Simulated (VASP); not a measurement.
Crystal: CuF2.

```
Cu F
1.0
     3.30900    0.00000    0.00000
     0.00000    4.56900    0.00000
    -2.77045    0.00000    4.59082
Cu F
2 4
Direct
  0.00000 0.00000 0.00000
  0.00000 0.50000 0.50000
  0.25580 0.29680 0.29510
  0.74420 0.79680 0.20490
  0.74420 0.70320 0.70490
  0.25580 0.20320 0.79510
```

Base run:

* Program: VASP 6.6.1
* Functional: PBEsol
* Potentials or basis: VASP PAW PBE potentials, release 64 (Cu, F)
* Cutoff: 520 eV
* k mesh: 8 × 5 × 5
* Occupations: gaussian, width 0.05 eV
* Spin: collinear spin, antiferromagnetic start
* Starting moments: [0.6, -0.6, 0.0, 0.0, 0.0, 0.0] μB
* Hubbard terms: Cu d U = 6 eV

Its results: band gap on the k mesh 3.09 eV, indirect (least direct gap 3.28 eV); pressure -4.0 GPa; net moment 0.00 μB per cell; site moments Cu +0.82, -0.82; F +0.00, -0.00 μB; largest force 0.071 eV/Å.

Question: The run is repeated on the same cell with these changes: spin from collinear spin, antiferromagnetic start to collinear spin, ferromagnetic start; moments at the start from [0.6, -0.6, 0.0, 0.0, 0.0, 0.0] to [0.6, 0.6, 0.0, 0.0, 0.0, 0.0]. What comes out?

Answer: Band gap on the k mesh 2.71 eV, indirect (least direct gap 2.79 eV); pressure -4.0 GPa; net moment 2.00 μB per cell; site moments Cu +0.84; F +0.08 μB; largest force 0.049 eV/Å.

Caveats: the PAW data sets were made with another functional, which shifts forces and pressure a little; an odd mesh through Γ misses points on the zone boundary, where band edges often lie.

Cost: of two timed runs behind this (PBEsol+U single point; inputs of 6 atoms), the shorter needed 6.6 min of wall time and the longer 7.5 min, on one MPI rank of Intel Xeon Platinum 8375C (Ice Lake). Launch command: `mpirun -np 1 vasp_std > vasp.out`. The hosts were shared with other jobs.
